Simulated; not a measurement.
Stress against strain in BaTiO3

```xyz
5
Lattice="3.9841 0.0000 0.0000 0.0000 2.8371 2.8458 0.0000 -2.8371 2.8458" Properties=species:S:1:pos:R:3 pbc="T T T"
Ba    0.0000    0.0000    0.0000
Ti    1.9921    0.0000    2.8908
O     0.0000    0.0000    2.8008
O     1.9921   -1.3936    4.2579
O     1.9921    1.3936    4.2579
```

Atoms are numbered in the order listed.

The cell is COD entry 9016084, as deposited and not checked against the literature; nothing was relaxed.

Spin–orbit coupling is left out, though it moves levels of the heavy atoms by tenths of an eV or more.

Theory: DFT, PBE, all-electron LAPW, scalar-relativistic.

The runs use a Γ-centred 8×8×8 k mesh, Fermi–Dirac smearing of 0.05 eV, basis error target 1 meV/atom, no spin polarisation.

The strain is applied along the Cartesian axes of the cell as listed (the other components stay zero). Fractional coordinates are held (clamped ions).

σ is the change of stress from the unstrained cell, whose pressure is 1.93 GPa (positive in compression); in σ tension is positive, so slopes are stress–strain coefficients at that pressure.

Only quantities that a quadratic follows smoothly over the whole series are listed; rougher ones are left out.

```tsv
εxx = εyy	σzz (GPa)	σxx (GPa)
-0.0300	-6.59	-14.81
-0.0200	-4.16	-9.29
-0.0100	-1.97	-4.37
0.0000	0.00	0.00
0.0100	1.77	3.88
0.0300	4.80	10.34
```

Q: Fit the series and read off the stiffness at zero strain.

A: Least-squares fits y = p0 + p1 x + p2 x² to the rows give σzz (GPa): p1 = 189, p2 = -990; σxx (GPa): p1 = 418, p2 = -2500. So C13 + C23 = 189 GPa and C11 + C12 = 418 GPa, for these axes.

Q: One run, at εxx = εyy = 0.0200, is withheld. Predict its row.

A: The fits give 3.39, 7.38; the run gave 3.37, 7.31.

Cost: 7 timed runs behind this (inputs of 5 atoms) took 92 s to 3.8 min of wall time each (median 3.2 min), on 2 threads of Arm Neoverse V1 or Intel Xeon 6975P-C (Granite Rapids). Launch command: `dft run input.yaml --threads 2 --pin off --max-ram 6144MiB --backend cpu --events-out ev --progress --plain --runs-dir out`. The hosts were shared, so the times are rough. The program was a development build.
